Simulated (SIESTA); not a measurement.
SiO2 in SIESTA: convergence with Tolerance

Input of the first run (Tolerance 0.1); the others differ in this setting and in those tied to it:

File SiO2.fdf:

```
SystemName                      SiO2
SystemLabel                     SiO2
NumberOfSpecies                 2
NumberOfAtoms                   12
%block ChemicalSpeciesLabel
  1  14 Si
  2   8 O
%endblock ChemicalSpeciesLabel

LatticeConstant                 1.0 Ang
%block LatticeVectors
     4.9755888200     0.0000000000     0.0000000000
     0.0000000000     4.9755888200     0.0000000000
     0.0000000000     0.0000000000     6.9008894400
%endblock LatticeVectors
AtomicCoordinatesFormat         Fractional
%block AtomicCoordinatesAndAtomicSpecies
     0.8107410000     0.8093440000     0.5011370000  1  Si
     0.6885420000     0.3043940000     0.2505630000  1  Si
     0.3016110000     0.6975440000     0.7504840000  1  Si
     0.1951500000     0.1957190000     0.0035760000  1  Si
     0.7695450000     0.1100210000     0.4331820000  2  O
     0.8820970000     0.2367280000     0.0660230000  2  O
     0.1195680000     0.7652270000     0.5651360000  2  O
     0.2653120000     0.3742430000     0.8160630000  2  O
     0.2357270000     0.8816850000     0.9310390000  2  O
     0.7284650000     0.6196990000     0.3250510000  2  O
     0.3948800000     0.2580040000     0.1831410000  2  O
     0.6194630000     0.7436860000     0.6796210000  2  O
%endblock AtomicCoordinatesAndAtomicSpecies

%block kgrid.MonkhorstPack
    4   0   0  0.0
    0   4   0  0.0
    0   0   3  0.0
%endblock kgrid.MonkhorstPack
XC.Functional                   GGA
XC.Authors                      PBEsol
PAO.BasisSize                   DZP
PAO.EnergyShift                 0.003 Ry
Mesh.Cutoff                     800 Ry
OccupationFunction              FD
ElectronicTemperature           0.05 eV
MaxSCFIterations                120
SCF.MustConverge                false
SCF.Mixer.Method                Pulay
SCF.Mixer.Weight                0.25
SCF.Mixer.History               8
SCF.DM.Tolerance                1.0e-01
SCF.H.Tolerance                 1.0e+00 eV
WriteForces                     true
Charge.Mulliken                 end
```

Potentials or basis: PseudoDojo 0.4 standard (PBEsol files), DZP (energy shift 0.003 Ry).

Run with:

```console
$ siesta SiO2.fdf > SiO2.out 2>&1
```

The cell isn't the ideal one: atoms moved at random, drawn with an rms of 0.05 Å.

The cell comes from a database or a generator and needn't be the stable form of this composition.

Hardware: 1 thread of Arm Neoverse V1 (shared host).

| Tolerance | energy less the tightest run, at zero smearing (meV/atom) | pressure (GPa) | largest force (eV/Å) | gap on the mesh (eV) | SCF cycles | CPU time (s) | peak memory (GiB) |
| --- | --- | --- | --- | --- | --- | --- | --- |
| 0.1 | 0.64 | 3.53 | 3.529 | 5.767 | 3 | 79 | 0.73 |
| 0.01 | 0.02 | 3.30 | 3.555 | 5.762 | 5 | 99 | 0.73 |
| 0.001 | 0.00 | 3.24 | 3.566 | 5.757 | 8 | 130 | 0.74 |
| 0.0001 | 0.00 | 3.24 | 3.566 | 5.757 | 9 | 140 | 0.74 |
| 1e-05 | 0.00 | 3.24 | 3.565 | 5.757 | 11 | 160 | 0.74 |
| 1e-06 | 0.00 | 3.24 | 3.565 | 5.757 | 12 | 170 | 0.74 |

Against the tightest run, the energy stays within 1 meV/atom from 0.1 on; the pressure stays within 0.1 GPa from 0.01 on; the largest force stays within 0.005 eV/Å from 0.001 on; the gap on the mesh stays within 0.01 eV from 0.01 on. The tightest run that finished is the yardstick and may itself not be fully converged.

Caveat, for the tightest run too: an odd mesh through Γ misses points on the zone boundary, where band edges often lie; the basis of atomic orbitals isn't converged, which shifts pressures, moduli and gaps.
